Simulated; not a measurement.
Input of a run:

File input.yaml:

```yaml
crystal:
  lattice:
    - [6.50374274, -1.9294121456, 0.0]
    - [6.50374274, 1.9294121456, 0.0]
    - [-0.0588419204, 0.0, 4.0181868313]
  atoms:
    - { symbol: Nb, position: [0.14652102, 0.14652102, 0.06806072] }
    - { symbol: Nb, position: [0.85347898, 0.85347898, 0.93193928] }
    - { symbol: O, position: [0.31489838, 0.31489838, 0.99456797] }
    - { symbol: O, position: [0.68510162, 0.68510162, 0.00543203] }
    - { symbol: O, position: [0.0, 0.0, 0.0] }
    - { symbol: O, position: [0.149038, 0.149038, 0.51562655] }
    - { symbol: O, position: [0.850962, 0.850962, 0.48437345] }
hamiltonian:
  xc: blyp
  pseudopotentials: { kind: paw }
  dispersion: d4
kpoints:
  mp_grid: { grid: [7, 7, 7] }
scf:
  occupations: { method: fermi_dirac, width: 0.05 }
output:
  forces: true
  stress: true
  eigenvalues: true
relax:
  f_tol: 0.01
  max_steps: 40
  cell: { stress_tol: 0.05 }
```

Potentials or basis: built-in PAW.

The run is started by

```bash
$ dft run input.yaml --threads 4 --pin off --max-ram 11264MiB --backend cpu --events-out ev --progress --plain --runs-dir out
```

Task: Predict the relaxed volume.

Result: 14.28 Å³/atom.

Task: Estimate the space group after relaxing (to 0.05 Å).

Result: C2/m (No. 12).

Task: Predict the band gap on the k mesh.

Result: 2.33 eV, indirect (least direct gap 2.90 eV).

Task: Estimate the relaxed cell.

Result: a = 6.794 Å, b = 6.794 Å, c = 3.996 Å, α = 90.62°, β = 90.62°, γ = 32.82°.

Final structure:
```
Nb O
1.0
     6.51747   -1.91962    0.01102
     6.51747    1.91962    0.01102
    -0.05216    0.00000    3.99580
Nb O
2 5
Direct
  0.14567 0.14567 0.06371
  0.85433 0.85433 0.93629
  0.31561 0.31561 0.99670
  0.68439 0.68439 0.00330
  0.00000 0.00000 0.00000
  0.14818 0.14818 0.51215
  0.85182 0.85182 0.48785
```

Caveat: odd divisions of the mesh miss points on the zone boundary, where band edges often lie, so the gap on the mesh can be too wide; the plane-wave basis is chosen anew once the cell has moved, so the energies of steps on either side of that aren't comparable; the pressure holds a Pulay correction of +0.7 GPa for the finite cutoff; the PAW data sets come from PBE, with cores solved anew for the run's functional, which leaves a small shift of forces and pressure. A k mesh can miss the band edges.

The BLYP+D4 cell relaxation behind this (7 atoms in its input) needed 57 s of wall time on 4 threads of Arm Neoverse V1, with a peak memory of 0.61 GiB. The host was shared, and the program was a development build.
